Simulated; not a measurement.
# SnAu (Yuanjiangite): further runs on the relaxed cell

One table from this session's results is given with a row withheld; the runs are named, their logs left out.

The COD entry's cell or inner coordinates are ideal or old and differ from later refinements, so a difference from it is no clean test against experiment.

Computed with an electronic-structure code (DFT PBE, scalar-relativistic, plane waves, PAW, unless a step's input says otherwise).

1 further run of the same task is left out (set aside as unsound or not needed).

## The system as given

Symmetry: P6_3/mmc, No. 194, hexagonal system. The conventional cell has a = 4.414 Å, b = 4.414 Å, c = 5.670 Å, α = 90.00°, β = 90.00°, γ = 120.00°. Sn (site symmetry -6m2) has 6 Au at 2.92 Å as nearest neighbours. Au (site symmetry -3m) is surrounded by 2 Au at 2.83 Å and 6 Sn at 2.92 Å.

Coordinates:

```cif
data_structure
_symmetry_space_group_name_H-M 'P6_3/mmc'
_symmetry_Int_Tables_number 194
_cell_length_a 4.4142
_cell_length_b 4.4142
_cell_length_c 5.6698
_cell_angle_alpha 90.000
_cell_angle_beta 90.000
_cell_angle_gamma 120.000
_cell_volume 95.68
loop_
_atom_site_label
_atom_site_type_symbol
_atom_site_symmetry_multiplicity
_atom_site_Wyckoff_symbol
_atom_site_fract_x
_atom_site_fract_y
_atom_site_fract_z
_atom_site_occupancy
Sn1 Sn 2 c 0.33333 0.66667 0.25000 1
Au1 Au 2 a 0.00000 0.00000 0.00000 1
```

This cell was relaxed beforehand with the same method: volume 23.92 Å³/atom, gap on the mesh none (metal).

Set-up of the first run:

Input file input.yaml:

```yaml
crystal:
  lattice:
    - [4.41420973, 0.0, 0.0]
    - [-2.207104865, 3.8228177638, 0.0]
    - [0.0, 0.0, 5.6698098251]
  atoms:
    - { symbol: Sn, position: [0.3333333333, 0.6666666667, 0.25] }
    - { symbol: Sn, position: [0.6666666667, 0.3333333333, 0.75] }
    - { symbol: Au, position: [0.0, 0.0, 0.0] }
    - { symbol: Au, position: [0.0, 0.0, 0.5] }
basis:
  ecutwfc: 420
kpoints:
  mp_grid: { grid: [12, 12, 8] }
  band_path:
    path:
      - [[0.0, 0.0, 0.0], [0.5, 0.0, 0.0], [0.33333333, 0.33333333, 0.0], [0.0, 0.0, 0.0], [0.0, 0.0, 0.5], [0.5, 0.0, 0.5], [0.33333333, 0.33333333, 0.5], [0.0, 0.0, 0.5]]
      - [[0.5, 0.0, 0.5], [0.5, 0.0, 0.0]]
      - [[0.33333333, 0.33333333, 0.5], [0.33333333, 0.33333333, 0.0]]
    npoints: 14
hamiltonian:
  xc: pbe
scf:
  occupations: { method: gaussian, width: 0.1 }
  n_extra_bands: 10
output:
  forces: true
  stress: true
  eigenvalues: true
  populations: true
  dos: { projected: true, de: 0.02, nscf_kmesh: { grid: [18, 18, 12] } }
  bader: true
  write_density: true
  write_potential: true
  elf: true
  volumetric_format: npy
```

Run with:

```bash
> dft run input.yaml --threads 1 --pin off --max-ram 2560MiB --backend cpu --events-out ev --progress --plain --runs-dir out
```

Among the steps run: Bands, states and charges; Back to the database's cell; Volume × 0.97; Volume × 1.03; The cell scaled to 0.94 of its volume; The cell scaled to 1.06 of its volume; Volume × 0.91; The cell scaled to 1.10 of its volume; Point at V/V0 = 0.88.

One table of the session follows, with a row left open; its other results are not shown here.

It belongs to the step «Fit of the equation of state». 

```
volume (Å³/atom)  energy above the lowest point (meV/atom)  pressure (GPa)
          21.049                                     102.1           13.03
          21.766                                      53.5            8.78
          22.484                                      22.2            5.28
          23.202                                       5.2            2.38
          23.919                                       0.0           -0.03
          24.637                                         ?               ?
          25.354                                      17.7           -3.70
          26.311                                      45.4           -5.46
```

Q: Estimate the row for volume (Å³/atom) = 24.637 from the others.

Worked estimate for «energy above the lowest point (meV/atom)». A straight line through the neighbours (23.919, 0.0) and (25.354, 17.7) gives 0.0 + (17.7 − 0.0) × (24.637 − 23.919) / (25.354 − 23.919) = 8.9; a parabola fitted to 4 rows on both sides gives 4.9.

As computed: energy above the lowest point (meV/atom): 4.8; pressure (GPa): -2.04. In «energy above the lowest point (meV/atom)» the line misses by +4.1 and the parabola by +0.1.

Wall-clock times with 4 atoms in the input, where recorded: PBE single point, 33 s; PBE fixed-volume relaxation (7 runs), 83 s to 2 min each. They ran on one thread of Arm Neoverse N1. The times give a sense of scale, and aren't a controlled comparison. The hosts were shared, and the program was a development build.
